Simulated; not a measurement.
Gd₂InGe₂

The computed numbers are results of PBE, scalar-relativistic (collinear spin) in a plane-wave PAW code at 420 eV, Γ-centred 4×4×6 mesh, 0.05 eV Gaussian smearing; PAW files: the program's generated set soft_2.

```
Gd In Ge
1.0
     7.50591    0.00000    0.00000
     0.00000    7.50591    0.00000
     0.00000    0.00000    4.23084
Gd In Ge
4 2 4
Direct
  0.17863 0.67863 0.50000
  0.32137 0.17863 0.50000
  0.82137 0.32137 0.50000
  0.67863 0.82137 0.50000
  0.00000 0.00000 0.00000
  0.50000 0.50000 0.00000
  0.38042 0.88042 0.00000
  0.11958 0.38042 0.00000
  0.61958 0.11958 0.00000
  0.88042 0.61958 0.00000
```

The chain of runs began from a measured cell (COD), expanded in volume.

The geometry is fixed. Moments are started on Gd in several ways. Signs follow the order of those atoms.

The starts:
- ferromagnetic
- no spin polarisation
- antiferromagnetic in the cell, signs +-+-
- antiferromagnetic in the cell, signs ++--
- ferrimagnetic in the cell, signs +++-

Task: Which start ends lowest?

Result: Lowest: antiferromagnetic in the cell, signs ++--, though «ferrimagnetic in the cell, signs +++-» and «ferromagnetic» lie within 1.0 meV/atom, too near to part.

| start | largest typed moment (μB) | ΔE (meV/atom) | gap on the mesh (eV) | P (GPa) | final spin moments (μB) |
| --- | --- | --- | --- | --- | --- |
| ferromagnetic | 7.00 | 0.0 | metal | 0.0 | Gd 6.95 |
| no spin polarisation | 0.00 | 3007.4 | metal | -0.4 | none |
| antiferromagnetic in the cell, signs +-+- | 7.00 | 1.9 | metal | 0.1 | Gd 6.96, -6.96 |
| antiferromagnetic in the cell, signs ++-- | 7.00 | -1.0 | metal | 0.0 | Gd 6.97, -6.97 |
| ferrimagnetic in the cell, signs +++- | 7.00 | -0.3 | metal | 0.0 | Gd 6.96, 6.98, -6.96 |

The program noted a lower state or an instability beside: antiferromagnetic in the cell, signs +-+-. The lower rows of the table may be what it saw.

The row without spin polarisation prices the pairing of the open shell's electrons, not a magnetic ordering energy.

Only orders that fit these small cells were tried, so the real crystal's order may be another.

Without a U the 4f levels of Gd lie too near the Fermi level, so their share of the states there, and what hangs on it, is overstated. Scalar-relativistic only: spin–orbit splittings of the heavy atoms' levels are missing. Site moments are of spin, integrated over atomic spheres.

A lower state of the open shells can't be excluded.

Run times: 7 of the runs behind this (inputs of 10 atoms) took 32 s to 3 min of wall time each (median 1.7 min), on 4 threads of AMD EPYC 7R43 (Zen 3). Among them: PBE single point (5 runs), 32 s to 2 min each; PBE cell relaxation, 3 min. Launch command: `dft run input.yaml --threads 4 --pin off --max-ram 8192MiB --backend cpu --events-out ev --progress --plain --runs-dir out`. Each time covers all that its run computed. The hosts were shared, so the times are rough. The program was a development build.
